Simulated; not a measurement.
The system is MnSe.

```
CELL_PARAMETERS angstrom
0.00000 2.91000 2.91000
2.91000 0.00000 2.91000
2.91000 2.91000 0.00000
ATOMIC_POSITIONS crystal
Se 0.75000 0.75000 0.75000
Mn 0.00000 0.00000 0.00000
```

Base run:

* Program: an electronic-structure code
* Functional: PBEsol
* Potentials or basis: built-in PAW
* Cutoff: 420 eV (not typed: the program's choice for these potentials)
* k mesh: 8 × 8 × 8
* Occupations: fermi-dirac, width 0.05 eV
* Spin: collinear spin, ferromagnetic start
* Starting moments: [0.0, 4.0] μB
* Hubbard terms: Mn d U = 1 eV

Its results: band gap on the k mesh none (metal or under the smearing width); pressure 1.4 GPa; net moment 4.99 μB per cell; site moments Se +0.08; Mn +4.29 μB.

**Question.** The run is repeated on the same cell with these changes: hubbard terms from Mn d U = 1 eV to Mn d U = 8 eV. What comes out?

**Answer.** Band gap on the k mesh 0.93 eV, direct; pressure 6.2 GPa; net moment 5.00 μB per cell; site moments Se -0.03; Mn +4.51 μB.

Caveats: the magnetic or orbital state may not be the lowest; a cell with one magnetic atom can't hold antiferromagnetic order, which such compounds often take; the PAW data sets come from PBE, with cores solved anew for the run's functional, which leaves a small shift of forces and pressure; the density of states is complete only up to the lowest level of the last band computed.

Time and hardware: of two timed runs behind this (inputs of 2 atoms), the shorter took 4.7 s of wall time and the longer 5 s, on 2 threads of Intel Xeon 6975P-C (Granite Rapids). Launch command: `dft run input.yaml --threads 2 --pin off --max-ram 5632MiB --backend cpu --events-out ev --progress --plain --runs-dir out`. The hosts were shared with other jobs. The program was a development build.
